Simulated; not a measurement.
# GeI2: a single-point run

Aim: a sound single-point run of GeI2. The structure is shown as the input types it.

The COD entry's cell or inner coordinates are ideal or old and differ from later refinements, so a difference from it is no clean test against experiment.

Computed with an electronic-structure code (density functional or hybrid calculation with the settings of its input, plane waves (as first typed), unless a step's input says otherwise).

6 further runs of the same task are left out: 4 for a known fault of the program, 2 that didn't finish.

**1. Starting point**

It takes space group P-3m1 (No. 164, trigonal). The conventional cell has a = 4.224 Å, b = 4.224 Å, c = 6.883 Å, α = 90.00°, β = 90.00°, γ = 120.00°. Around Ge (site symmetry -3m) lie 6 I at 3.00 Å. I (site symmetry 3m) is surrounded by 3 Ge at 3.00 Å.

Coordinates:

```cif
data_structure
_symmetry_space_group_name_H-M 'P-3m1'
_symmetry_Int_Tables_number 164
_cell_length_a 4.2244
_cell_length_b 4.2244
_cell_length_c 6.8833
_cell_angle_alpha 90.000
_cell_angle_beta 90.000
_cell_angle_gamma 120.000
_cell_volume 106.38
loop_
_atom_site_label
_atom_site_type_symbol
_atom_site_symmetry_multiplicity
_atom_site_Wyckoff_symbol
_atom_site_fract_x
_atom_site_fract_y
_atom_site_fract_z
_atom_site_occupancy
Ge1 Ge 1 a 0.00000 0.00000 0.00000 1
I1 I 2 d 0.33333 0.66667 0.25372 1
```

**2. Input and run**

File input.yaml:

```yaml
crystal:
  lattice:
    - [4.2244272767, 0.0, 0.0]
    - [-2.1122136383, 3.6584613381, 0.0]
    - [0.0, 0.0, 6.8833111249]
  atoms:
    - { symbol: Ge, position: [0.0, 0.0, 0.0] }
    - { symbol: I, position: [0.3333333333, 0.6666666667, 0.2537184242] }
    - { symbol: I, position: [0.6666666667, 0.3333333333, 0.7462815758] }
kpoints:
  mp_grid: { grid: [6, 6, 4] }
hamiltonian:
  xc: r2scan
scf:
  occupations: { method: fixed }
  n_extra_bands: 4
  convergence: { dr2_threshold: 1.0e-20 }
  max_iter: 52
output:
  forces: true
  stress: true
  eigenvalues: true
```

On the command line:

```sh
$ dft run input.yaml --threads 4 --pin off --max-ram 3686MiB --backend cpu --events-out ev --progress --plain --runs-dir out
```

Q: Will this input give a usable result? If not, why, and what should change?

The run converged and reported no error. Convergence says nothing about whether the input makes sense.

In the input, scf.convergence.dr2_threshold is 1.0e-20. The risk: threshold needlessly tight. Once met, so tight a threshold does no harm; it costs cycles.

The test: delete scf.convergence.dr2_threshold (the default then holds).

Timing: of two timed runs behind this (inputs of 3 atoms), the shorter took 9.4 s of wall time and the longer 14 s, on 4 threads (processor not recorded). Of these: r2SCAN single point, 9.4 s. The program was a development build.
